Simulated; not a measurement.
# NbB2: the cost of one run

Program: an electronic-structure code. Level of theory: DFT PBE, scalar-relativistic, plane waves, PAW. These are calculated values, not measurements.

The COD entry's cell or inner coordinates are ideal or old and differ from later refinements, so a difference from it is no clean test against experiment.

## (1) Starting point

Symmetry: P6/mmm, No. 191, hexagonal system. The conventional cell has a = 3.109 Å, b = 3.109 Å, c = 3.327 Å, α = 90.00°, β = 90.00°, γ = 120.00°. Nb (site symmetry 6/mmm) has 12 B at 2.45 Å as nearest neighbours. B (site symmetry -6m2) has 3 B at 1.79 Å and 6 Nb at 2.45 Å as nearest neighbours.

Coordinates:

```cif
data_structure
_symmetry_space_group_name_H-M 'P6/mmm'
_symmetry_Int_Tables_number 191
_cell_length_a 3.1087
_cell_length_b 3.1087
_cell_length_c 3.3271
_cell_angle_alpha 90.000
_cell_angle_beta 90.000
_cell_angle_gamma 120.000
_cell_volume 27.85
loop_
_atom_site_label
_atom_site_type_symbol
_atom_site_symmetry_multiplicity
_atom_site_Wyckoff_symbol
_atom_site_fract_x
_atom_site_fract_y
_atom_site_fract_z
_atom_site_occupancy
Nb1 Nb 1 a 0.00000 0.00000 0.00000 1
B1 B 2 d 0.33333 0.66667 0.50000 1
```

An earlier run at PBE left this cell at 9.282 Å³/atom and 0.00 GPa (14×14×12 mesh).

Volume factors to run: 0.980, 1.020, 0.960, 1.040.

## (2) At 0.980 of the relaxed volume

Input file input.yaml:

```yaml
crystal:
  lattice:
    - [3.0878693961, 0.0, 0.0]
    - [-1.543934698, 2.6741733406, 0.0]
    - [0.0, 0.0, 3.3047480225]
  atoms:
    - { symbol: Nb, position: [0.0, 0.0, 0.0] }
    - { symbol: B, position: [0.3333333333, 0.6666666667, 0.5] }
    - { symbol: B, position: [0.6666666667, 0.3333333333, 0.5] }
basis:
  ecutwfc: 420
  ecutrho_ratio: 4
kpoints:
  mp_grid: { grid: [14, 14, 12] }
hamiltonian:
  xc: pbe
scf:
  occupations: { method: gaussian, width: 0.05 }
output:
  forces: true
  stress: true
  eigenvalues: true
relax:
  f_tol: 0.01
  max_steps: 40
  cell: { stress_tol: 0.1, fix: [volume] }
```

The run is started by

```console
$ dft run input.yaml --threads 1 --pin off --max-ram 2560MiB --backend cpu --events-out ev --progress --plain --runs-dir out
```

**Question.** How long does this run take on 1 thread of AMD EPYC 9R45 (Zen 5), shared host, and how much memory does it need?

About 5.2 s, with a peak of 0.4 GiB.
